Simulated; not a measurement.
Wanted: the native input for a run.

| Item | Value |
| --- | --- |
| Task | single point |
| Functional | HSE06 form with a typed share of exact exchange |
| Potentials or basis | built-in PAW |
| Cutoff | 420 eV (not typed: the program's choice for these potentials) |
| k mesh | 4 × 4 × 2 |
| Occupations | fermi-dirac, width 0.05 eV |
| Spin | no spin polarisation |
| Screening (1/Å) | 0.3 |
| Share of exact exchange | 0.25 |

TiBr2:

```
Br Ti
1.0
     3.62900    0.00000    0.00000
    -1.81450    3.14281    0.00000
     0.00000    0.00000    6.49200
Br Ti
2 1
Direct
  0.66667 0.33333 0.75000
  0.33333 0.66667 0.25000
  0.00000 0.00000 0.00000
```

The input as run:

input

```
crystal:
  lattice:
    - [3.629, 0.0, 0.0]
    - [-1.8145, 3.1428061903, 0.0]
    - [0.0, 0.0, 6.492]
  atoms:
    - { symbol: Br, position: [0.6666666667, 0.3333333333, 0.75] }
    - { symbol: Br, position: [0.3333333333, 0.6666666667, 0.25] }
    - { symbol: Ti, position: [0.0, 0.0, 0.0] }
hamiltonian:
  xc: { exchange: pbe, correlation: pbe, exx: { coeff: 0.25, omega: 0.3 } }
  pseudopotentials: { kind: paw }
kpoints:
  mp_grid: { grid: [4, 4, 2] }
scf:
  occupations: { method: fermi_dirac, width: 0.05 }
output:
  forces: true
  stress: true
  eigenvalues: true
```

It gave:

```json
{
  "Pressure": "-2.1 GPa",
  "Largest force": "0.326 eV/Å",
  "Band gap on the k mesh": "none (metal or under the smearing width)"
}
```

Caveat: the k mesh is coarse (spacing up to 0.50 Å⁻¹), so the values aren't converged, least of all with exact exchange; the cell's inner coordinates are idealised or old, which leaves forces on the atoms; the PAW data sets come from PBE, with cores solved anew for the run's functional, which leaves a small shift of forces and pressure; the thresholds are loose for stress.

Wall time 5.5 s on 1 × NVIDIA H100 80GB HBM3 with 2 threads of AMD EPYC 7R13 Processor (Zen 3), on a shared host, peak memory 1.5 GiB.
